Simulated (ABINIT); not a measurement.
Crystal: ZrH.

```
Zr H
1.0
     3.24279    0.00000    0.00000
     0.00000    3.24279    0.00000
     0.00000    0.00000    4.94800
Zr H
2 2
Direct
  0.50000 0.00000 0.50000
  0.00000 0.50000 0.00000
  0.00000 0.00000 0.25000
  0.00000 0.00000 0.75000
```

* Program: ABINIT 10.8.3 (patched build)
* Task: single point
* Functional: PBE
* Potentials or basis: JTH PAW PBE v2.0
* Cutoff: 680 eV
* k mesh: 8 × 8 × 6
* Occupations: fermi-dirac, width 0.05 eV
* Spin: no spin polarisation

On this cell: pressure 0.9 GPa; largest force under 0.003 eV/Å; band gap on the k mesh none (metal or under the smearing width).

The same run follows on a disturbed copy (atoms moved at random, drawn with an rms of 0.05 Å):

```
Zr H
1.0
     3.24279    0.00000    0.00000
     0.00000    3.24279    0.00000
     0.00000    0.00000    4.94800
Zr H
2 2
Direct
  0.50701 0.00800 0.49133
  0.99378 0.48018 0.99715
  0.99564 0.99883 0.26021
  0.98597 0.99454 0.75378
```

Question: What does the disturbed cell give?

Answer: The energy (extrapolated to zero smearing) moves by +14.4 meV/atom; pressure 1.3 GPa; largest force 0.727 eV/Å; band gap on the k mesh none (metal or under the smearing width).

Forces in eV/Å, atoms in the order of the input:
```
Zr  -0.502 -0.237  0.469
Zr   0.062  0.562  0.181
H    0.197 -0.162 -0.431
H    0.243 -0.163 -0.219
```

Stress tensor (GPa, compression positive):
```
1.46 0.01 0.10
0.01 0.13 0.13
0.10 0.13 2.30
```

Timing: of two timed runs behind this (PBE single point; inputs of 4 atoms), the shorter needed 56 s of wall time and the longer 3.6 min, on one thread of Arm Neoverse V1. Launch command: `abinit run.abi > log 2>&1`. The hosts were shared with other jobs, which can slow a run.
